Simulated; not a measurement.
All cells below were computed with PBE (plane-wave PAW, no spin polarisation, atoms fixed as given).

Task: Rank them by formation energy per atom at these unrelaxed geometries, against the elements' usual phases, most negative first.
A.
Na4I2O (420 eV, 6×6×6 mesh on the cell that ran, as a rule the primitive one, fermi-dirac 0.1 eV)
Space group I4/mmm (No. 139). a = 4.693 Å, b = 4.693 Å, c = 16.074 Å, α = 90.00°, β = 90.00°, γ = 90.00°
```csv
atom,site,symmetry,x,y,z
I,4e,4mm,0.5000,0.5000,0.8570
Na,4e,4mm,0.5000,0.5000,0.6550
Na,4c,mmm.,0.0000,0.5000,0.0000
O,2a,4/mmm,0.0000,0.0000,0.0000
```
B.
ZnS (420 eV, 6×6×6 mesh on the cell that ran, as a rule the primitive one, fermi-dirac 0.1474 eV)
```
Zn S
1.0
     0.00244    2.75744    2.75710
     2.77085   -0.00674    2.76627
     2.79183    2.78760   -0.02772
Zn S
1 1
Direct
  0.25965 0.23457 0.32304
  0.96507 0.02305 0.00959
```
C.
PtCl2 (420 eV, 6×6×3 mesh on the cell that ran, as a rule the primitive one, fermi-dirac 0.1 eV)
```cif
data_structure
_symmetry_space_group_name_H-M 'P 1'
_symmetry_Int_Tables_number 1
_cell_length_a 3.6154
_cell_length_b 3.5554
_cell_length_c 6.1914
_cell_angle_alpha 105.256
_cell_angle_beta 106.401
_cell_angle_gamma 58.796
_cell_volume 64.64
loop_
_atom_site_label
_atom_site_type_symbol
_atom_site_fract_x
_atom_site_fract_y
_atom_site_fract_z
_atom_site_occupancy
Pt1 Pt 0.90927 0.99507 0.98216 1
Cl1 Cl 0.27228 0.28440 0.71246 1
Cl2 Cl 0.75285 0.76659 0.28075 1
```

Result: A (-1.25 eV), B (-0.71 eV), C (0.20 eV).

Origins: PtCl2, a cell with some sites substituted; Na4I2O, a database entry at a rescaled volume; ZnS, a cell with some sites substituted. Caveats for one or more cells: many states at the Fermi level without spin polarisation, so a magnetic state may lie lower; the k mesh is coarse if the cell is a metal; no spin-orbit coupling, which can shift this gap by tenths of an eV.

Cost: 3 timed runs behind this (inputs of 2 to 7 atoms) took 25 to 41 s of wall time each, on 1 to 2 threads (processor not recorded). The program was a development build.
